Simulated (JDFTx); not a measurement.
# ScS under changes of volume

One of the cells (17.233 Å³/atom); the others are scaled copies at fixed shape and fractional positions:

```
CELL_PARAMETERS angstrom
0.00000 2.58300 2.58300
2.58300 0.00000 2.58300
2.58300 2.58300 0.00000
ATOMIC_POSITIONS crystal
Sc 0.50000 0.50000 0.50000
S 0.00000 0.00000 0.00000
```

```yaml
Program: JDFTx 1.7.0 (patched build)
Functional: RPBE
Potentials_or_basis: PseudoDojo-SR-PBE-0.5-standard
Cutoff: 1061 eV
Density_cutoff: 8490 eV
k_mesh: 9 × 9 × 9
Occupations: fermi-dirac, width 0.05 eV
Spin: no spin polarisation
```

```tsv
volume (Å³/atom)	energy over the lowest point (meV/atom)	pressure (GPa)
16.199	78.42	13.8
16.544	51.96	10.8
16.889	31.58	8.2
17.233	?	?
17.578	6.78	3.5
17.923	1.36	1.5
18.267	0.00	-0.2
```

Q: What does the run at 17.233 Å³/atom give?

A: Energy over the lowest point 16.70 meV/atom; pressure 5.7 GPa.

Worked out: A Birch-Murnaghan fit of order 3 (a polynomial in V^(-2/3)) to the other rows has its minimum at 18.22 Å³/atom with B0 = V·E''(V) = 92 GPa and B' = 4.2. It gives 16.72 meV/atom at 17.233 Å³/atom, against the run's 16.70, and -dE/dV = 5.7 GPa, against 5.7.

Energies are extrapolated to zero smearing.

Caveats: the potentials were made for another functional, which shifts forces and pressure.

Time and hardware: 7 timed runs behind this (RPBE equation of state; inputs of 2 atoms) needed 72 to 80 s of wall time each (median 77 s), on one thread of Arm Neoverse V1. Launch command: `jdftx -c 1 -i ScS.in -o ScS.out`. The hosts were shared with other jobs, which can slow a run.
